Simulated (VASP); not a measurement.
# TaC: relaxation of the cell

TaC, Fm-3m (no. 225), 2 atoms in the cell. LDA; PAW potentials Ta_pv, C (LDA set).

## Input

INCAR.step1:
```
PREC = Accurate
ENCUT = 720
EDIFF = 1E-8
ISMEAR = 1
SIGMA = 0.2
LREAL = False
LASPH = True
ALGO = Normal
NELM = 120
LWAVE = False
LCHARG = False
GGA = CA
IBRION = 2
ISIF = 3
NSW = 60
EDIFFG = -0.005
KPAR = 8
```

INCAR.step2, as INCAR.step1 but for:
```
- IBRION = 2
- EDIFFG = -0.005
+ IBRION = 1
+ EDIFFG = -0.001
```

KPOINTS:
```
k-points
0
Gamma
  16 16 16
```

POSCAR.step1:
```
TaC
1.0
    0.0000000000      2.2230000000      2.2230000000
    2.2230000000      0.0000000000      2.2230000000
    2.2230000000      2.2230000000      0.0000000000
Ta C
1 1
Direct
    0.0000000000      0.0000000000      0.0000000000
    0.5000000000      0.5000000000      0.5000000000
```

Commands (each step's output is kept before the next begins):
```
cat potpaw_LDA.64/Ta_pv/POTCAR potpaw_LDA.64/C/POTCAR > POTCAR
cp INCAR.step1 INCAR
cp POSCAR.step1 POSCAR
mpirun -np 8 vasp_std > vasp.out
cp CONTCAR POSCAR
cp INCAR.step2 INCAR
mpirun -np 8 vasp_std > vasp.out
```

## Result

- Volume (A^3): 21.598
- Pressure left (GPa): 0.00
- Ionic steps: 7
- SCF steps in all: 58

Ionic steps (each pass sets up its plane waves anew for its first cell):

| Pass | Step | Energy (eV) | Volume (A^3/atom) | Pressure (GPa) | SCF steps |
|---|---|---|---|---|---|
| 1 | 1 | -24.29109 | 10.9855 | -5.92 | 14 |
| 1 | 2 | -24.25341 | 10.3523 | 16.61 | 8 |
| 1 | 3 | -24.29808 | 10.8023 | -0.10 | 8 |
| 1 | 4 | -24.29808 | 10.7987 | 0.02 | 5 |
| 2 | 5 | -24.29772 | 10.7987 | 0.02 | 14 |
| 2 | 6 | -24.29772 | 10.8006 | -0.04 | 5 |
| 2 | 7 | -24.29772 | 10.7992 | -0.00 | 4 |

The volume after each pass is 10.7987, 10.7992 A^3/atom.

VASP 6.6.1 took 32 s on 8 cores (Intel Xeon 6975P-C (Granite Rapids)), a shared host.
